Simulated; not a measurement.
Below is a relaxed structure of SrZrO3. It was relaxed at this level from a Materials Project cell.

These are results of an electronic-structure code, DFT PBE, scalar-relativistic, plane waves, PAW, not measurements. Cutoff 420 eV, Γ-centred mesh, Gaussian smearing, no spin polarisation.

```xyz
10
Lattice="-2.9047 2.9047 4.1982 2.9047 -2.9047 4.1982 2.9047 2.9047 -4.1982" Properties=species:S:1:pos:R:3 pbc="T T T"
Sr    0.0000    2.9047    2.0991
Sr    2.9047    0.0000    2.0991
Zr    0.0000    0.0000    0.0000
Zr    0.0000    0.0000    4.1982
O     4.0219    1.1172    0.0000
O     1.7875    1.1172    4.1982
O     1.1172    1.7875    0.0000
O    -1.1172    1.7875    4.1982
O     0.0000    0.0000    2.0991
O     0.0000    0.0000    6.2973
```

The zero of energy is the elements' standard structures at the same level (O₂ as a molecule); no fitted shifts are applied.

Problem. Find its symmetry and describe it.

Solution. I4/mcm (No. 140). Conventional cell: a = 5.809 Å, c = 8.396 Å. Sr has 4 O at 2.63 Å, 4 O at 2.90 Å, 4 O at 3.29 Å and 8 Zr at 3.58 Å; Zr is surrounded by 6 O at 2.10–2.11 Å and 8 Sr at 3.58 Å; O on a site of symmetry m2m has 2 Zr at 2.11 Å and 2 Sr at 2.63 Å; O on a site of symmetry 422 has 2 Zr at 2.10 Å and 4 Sr at 2.90 Å.

Problem. What is its formation energy per atom?

Solution. −3.278 eV/atom. It lies below the elements, which doesn't yet make it stable against other compounds or structures.

Problem. Is it a metal?

Solution. No, the gap on the 6×6×6 mesh is 3.66 eV.

The last run used a 6×6×6 mesh for its 10-atom cell and Gaussian smearing of 0.02 eV. Kohn–Sham gaps at this level usually fall short of measured ones. A structure relaxed within its symmetry needn't be a true minimum.

Wall-clock times with 10 atoms in the input, where recorded: PBE single point, 3.4 s; PBE cell relaxation, 59 s. They ran on one thread of Intel Xeon 6975P-C (Granite Rapids). Launch command: `dft run input.yaml --threads 1 --pin off --max-ram 2560MiB --backend cpu --events-out ev --progress --plain --runs-dir out`. This isn't a like-for-like benchmark. The hosts were shared, so the times are rough. The program was a development build.
